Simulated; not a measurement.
Mg2Si (Fm-3m) from a database structure, relaxed with r2SCAN. The symmetry is Fm-3m (No. 225, cubic); a = 6.338 Å in the conventional setting, 21.22 Å³ an atom. Mg has 4 Si at 2.74 Å; Si has 8 Mg at 2.74 Å.

The axes x, y and z are those of this cell:
```
CELL_PARAMETERS angstrom
0.00000 3.16897 3.16897
3.16897 0.00000 3.16897
3.16897 3.16897 0.00000
ATOMIC_POSITIONS crystal
Mg 0.25000 0.25000 0.25000
Mg 0.75000 0.75000 0.75000
Si 0.00000 0.00000 0.00000
```

Unstrained: With r2SCAN the valence top lies at Γ and the conduction bottom at X, 0.445 eV higher; the smallest vertical gap, at X, is 2.481 eV. HSE06 gives an indirect gap of 0.562 eV, from Γ to X; the least direct gap is 2.538 eV at Γ. Meshes: r2SCAN 8×8×8, HSE06 6×6×6. Strains are changes of length per length. After each strain the atoms were relaxed again with r2SCAN within the symmetry that the strain leaves, so tilts or polar shifts that break it weren't tested; points keep the names that they have in the unstrained zone. No spin polarisation and no zero-point or thermal motion.

(1) One strain changed the r2SCAN stress by xx -2.47, yy -0.43, zz -0.43 GPa (compression positive) and the gap by -0.039 eV (r2SCAN), -0.039 eV (HSE06). Which kind of strain was it, and roughly how large?

(2) Apply uniaxial +4.95 % along z, other directions held. How far does the gap move, against the unstrained cell?

(3) Estimate what epitaxial +0.78 % in the xy plane, free normal strain -0.32 % does to the gap.

(4) Apply biaxial -2.14 % in x and y, z held. How far does the gap move, against the unstrained cell?

Results:

(1) Uniaxial +2.01 % along x, other directions held. The pattern of the stress gives the kind; the size needs the stiffness, so it is an estimate.

(2) r2SCAN: the gap goes from 0.445 to 0.347 eV (-0.098 eV); with r2SCAN the top three valence levels at Γ, degenerate before, become 2+1 from the top over 234 meV. HSE06: the gap goes from 0.562 to 0.464 eV (-0.098 eV). The r2SCAN energy rises by 19.5 meV an atom.

(3) r2SCAN: the gap goes from 0.445 to 0.392 eV (-0.053 eV); the X points, equivalent before, split by 50 meV, and the conduction bottom lies at those like (1/2, 1/2, 0); with r2SCAN the top three valence levels at Γ, degenerate before, become 1+2 from the top over 50 meV. HSE06: the gap goes from 0.562 to 0.510 eV (-0.052 eV); the X points, equivalent before, split by 49 meV, and the conduction bottom lies at those like (1/2, 1/2, 0). The r2SCAN energy rises by 1.1 meV an atom.

(4) r2SCAN: the gap goes from 0.445 to 0.328 eV (-0.117 eV); with r2SCAN the top three valence levels at Γ, degenerate before, become 2+1 from the top over 105 meV. HSE06: the gap goes from 0.562 to 0.447 eV (-0.115 eV). The r2SCAN energy rises by 9.6 meV an atom.

The meshes of the hybrids are coarse, so their gaps aren't converged to the digits shown.

The splittings at Γ are without spin-orbit coupling, which regroups them where it is of like size or larger.

Wall-clock times with 3 atoms in the input: r2SCAN single point (5 runs), 1.9 to 3.5 s each; HSE06 single point (5 runs), 30 to 43 s each. They ran on 4 threads of Arm Neoverse V1. Launch command: `dft run input.yaml --threads 4 --pin off --max-ram 5529MiB --backend cpu --events-out ev --progress --plain --runs-dir out`. Each time covers all that its run computed. The hosts were shared, so the times are rough. The program was a development build.
